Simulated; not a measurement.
The system is CrB2.

```xyz
3
Lattice="2.9700 0.0000 0.0000 -1.4850 2.5721 0.0000 0.0000 0.0000 3.0700" Properties=species:S:1:pos:R:3 pbc="T T T"
Cr    0.0000    0.0000    0.0000
B     1.4850    0.8574    1.5350
B     0.0000    1.7147    1.5350
```

Base run:

| Quantity | Value |
| --- | --- |
| Program | unnamed code |
| Functional | PBE |
| Potentials or basis | built-in PAW |
| Cutoff | 420 eV (not typed: the program's choice for these potentials) |
| k mesh | 9 × 9 × 7 |
| Occupations | fermi-dirac, width 0.05 eV |
| Spin | collinear spin, ferromagnetic start |
| Starting moments | [2.2, 0.0, 0.0] μB |
| Fixed moment | 2.2 μB |

Its results: pressure 5.4 GPa; site moments Cr +2.02; B -0.02 μB.

Task: The run is repeated on the same cell with these changes: fixed moment from 2.2 μB to 0.8 μB; moments at the start from [2.2, 0.0, 0.0] to [0.8, 0.0, 0.0]. What comes out?

Result: Pressure -6.5 GPa; site moments Cr +0.75; B -0.00 μB.

Caveats: the total moment is fixed, so each spin has its own Fermi level; a cell with one magnetic atom can't hold antiferromagnetic order, which such compounds often take; the thresholds are loose for stress.

Timing: of two timed runs behind this (PBE single point; inputs of 3 atoms), the shorter took 1.6 s of wall time and the longer 1.7 s, on 2 threads of Arm Neoverse V2. Launch command: `dft run input.yaml --threads 2 --pin off --max-ram 5632MiB --backend cpu --events-out ev --progress --plain --runs-dir out`. The hosts were shared, and the program was a development build.
